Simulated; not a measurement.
# Relaxing MgSc

Level of theory: DFT PBE, scalar-relativistic, plane waves, PAW. Run with 420 eV cutoff, 12×12×12 k-mesh, Gaussian smearing of 0.10 eV, no spin polarisation.

What was changed in ScAl: Al → Mg on all its sites, cell and atoms relaxed.

Input:

```yaml
crystal:
  lattice:
    - [3.5367407585, 0.0, 0.0]
    - [0.0, 3.5367407585, 0.0]
    - [0.0, 0.0, 3.5367407585]
  atoms:
    - { symbol: Sc, position: [0.5, 0.5, 0.5] }
    - { symbol: Mg, position: [0.0, 0.0, 0.0] }
basis:
  ecutwfc: 420
kpoints:
  mp_grid: { grid: [12, 12, 12] }
hamiltonian:
  xc: pbe
scf:
  occupations: { method: gaussian, width: 0.1 }
output:
  forces: true
  stress: true
  eigenvalues: true
relax:
  adjacent_minimum: "off"
  f_tol: 0.01
  max_steps: 60
  cell: { stress_tol: 0.1 }
```

F is the free energy. Steps run on the plane waves of an earlier cell, but the last one, and at times one on the way, on a freshly chosen basis, so a repeated geometry can differ a little in energy.

Steps:

| step | F − F(1) (eV) | largest force component (eV/Å) | V (Å³/atom) | P (GPa) |
| --- | --- | --- | --- | --- |
| 1 | 0.0000 | 0.000 | 22.120 | 2.82 |
| 2 | -0.0190 | 0.000 | 23.536 | -0.49 |
| 3 | -0.0197 | 0.000 | 23.316 | -0.03 |
| 4 | -0.0199 | 0.000 | 23.316 | -0.04 |

Relaxed structure:

```
CELL_PARAMETERS angstrom
3.59936 0.00000 0.00000
0.00000 3.59936 0.00000
0.00000 0.00000 3.59936
ATOMIC_POSITIONS crystal
Sc 0.50000 0.50000 0.50000
Mg 0.00000 0.00000 0.00000
```

Symmetry: Pm-3m, No. 221, cubic system. Conventional cell: a = 3.599 Å, b = 3.599 Å, c = 3.599 Å, α = 90.00°, β = 90.00°, γ = 90.00°. Sc (site symmetry m-3m) is surrounded by 8 Mg at 3.12 Å. Around Mg (site symmetry m-3m) lie 8 Sc at 3.12 Å.

The run converged. The run took about 5 core-seconds.